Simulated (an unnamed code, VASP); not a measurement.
**CdSe in VASP and in the unnamed code**

```
Cd Se
1.0
     0.00000    3.07027    3.07027
     3.07027    0.00000    3.07027
     3.07027    3.07027    0.00000
Cd Se
1 1
Direct
  0.00000 0.00000 0.00000
  0.75000 0.75000 0.75000
```

Measurements of this composition are mostly on another form, of space group No. 186.

Alike in both runs: task single point; functional PBE; k mesh 6 × 6 × 6; occupations gaussian, width 0.1 eV; no spin polarisation.

|  | VASP | unnamed code |
| --- | --- | --- |
| version | VASP 6.6.1 | unnamed code |
| potentials or method | VASP PAW PBE potentials, release 64 (Cd, Se) | scalar-relativistic, plane waves, PAW |
| plane-wave cutoff (eV) | 520 | 420 |
| valence electrons in the cell | 18 | 36 |

```csv
,VASP,unnamed code,unnamed code less VASP
gap on the k mesh at the Fermi level (eV),0.55,0.55,+0.001
least direct gap on the mesh (eV),0.55,0.55,+0.001
pressure (GPa),1.6,1.3,-0.29
```

The two sets of potentials don't hold the same shells in valence.

PBE gaps usually lie below the measured ones, often by a third to a half.

How long it took:

|  | VASP | unnamed code |
| --- | --- | --- |
| wall time | not given | 1.1 s |
| run on | 1 core | 2 threads |
| processor | Intel Xeon 6975P-C (Granite Rapids) | Arm Neoverse V1 |
| launch command | `mpirun -np 1 vasp_std > vasp.out` | `dft run input.yaml --threads 2 --pin off --max-ram 5120MiB --backend cpu --events-out ev --progress --plain --runs-dir out` |

Each run was timed once on a host shared with other jobs, which can slow it. A time includes anything else that the run computed. The unnamed code was a development build. These times show the scale of the cost.
